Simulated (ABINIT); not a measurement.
A run of ABINIT 10.8.3 (patched build) is set up as follows.

The input run.abi:

```
# Pseudopotentials
pp_dirpath "./"
pseudos "Te.upf, Se.upf, Ti.upf"

# Structure
acell 3.702012305 3.6429043947 6.6073288372 Angstrom
rprim
     0.9998902475     0.0145537064    -0.0027717358
    -0.4952487918     0.8687192023    -0.0074553151
    -0.0027961375    -0.0101596275     0.9999444803
ntypat 3
znucl 52 34 22
natom 3
typat 1 2 3
xcart
     3.5181152866     2.0293989971     3.1121273093
     0.0319123969     3.9232045429     9.5682662228
    -0.0341695872    -0.1241535073    12.2196029181
chkprim 0
chksymtnons 0
tolsym 1.0e-6

# Plane-wave basis
ecut 43.0

# k points
kptopt 1
ngkpt 6 6 3
nshiftk 1
shiftk 0.0 0.0 0.0

# Exchange and correlation
ixc -116133

# Bands and occupations
nband 27
occopt 3
tsmear 0.00183747

# SCF cycle
nstep 100
tolvrs 1.0e-10

# Output
iomode 3
prtwf 0
prtden 0
prteig 0
prtebands 0
```

Potentials or basis: PseudoDojo NC SR PBEsol v0.4.1 standard.

The run is started by

```bash
$ abinit run.abi > log 2>&1
```

Task: Estimate the largest force.

Result: 0.169 eV/Å.

Task: What does it give for the pressure?

Result: -2.6 GPa.

Task: What does it give for the band gap on the k mesh?

Result: None (metal or under the smearing width).

Forces on the atoms (eV/Å):
```
Te  -0.016  0.122  0.053
Se   0.054 -0.137  0.083
Ti  -0.038  0.015 -0.136
```

Spin-orbit coupling is left out, which matters for the levels of Te.

The PBEsol single point behind this (3 atoms in its input) took 10 min of wall time on one thread of Arm Neoverse V1. The host was shared, so the time is rough.
